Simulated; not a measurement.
## BaGaGeH: the gap against volume

BaGaGeH, P3m1, a = 4.306 Å, c = 5.094 Å. The structure is a COD entry; whether it is the stable form wasn't checked. The program: PBEsol, PAW, 420 eV, Γ-centred 12×12×8 mesh on 4 atoms, Gaussian smearing 0.01 eV; no spin polarisation. Shape and atoms are relaxed at each volume; x = ln(V/V0) with V0 = 20.456 Å³/atom. The gap is read at the mesh points alone.

```
      x gap y (eV)
-0.0619           ?
-0.0305       0.281
 0.0000       0.206
 0.0296       0.143
 0.0583       0.089
```

Fit a straight line to the other rows, give the volume deformation potential of the gap and its pressure coefficient, and predict the missing gap. B0 = 47.0 GPa.

Means x = 0.01435, y = 0.17975; Σ(Δx)² = 0.004382, ΣΔxΔy = -0.009467; the slope is their ratio. y = 0.2108 − 2.161 x. The slope is the deformation potential a = dE_g/d ln V = -2.16 eV, and dE_g/dP = −a/B0 = 46.0 meV/GPa. With a term in x² added, the coefficient of x becomes -2.296, 6 % more, which shows how far this figure hangs on the form. At x = -0.0619 the fit asked for gives 0.345 eV. The run gave 0.354 eV, so the fit is 0.009 eV too low, 3.4 % of the span of the series, against an rms of 0.004 eV on the fitted rows. The row lies outside the fitted range. With a term in x² added, a fit to the same known rows predicts 0.367 eV, which misses by about as much or more on the other side: the known rows don't fix the higher terms.

Spin-orbit coupling is left out, which matters for the bands of heavy elements. Semilocal functionals give gaps under the measured ones; changes of the gap mostly carry over better.

Cost: 5 runs of about 19 core-minutes in all, on Arm Neoverse V1 (shared hosts).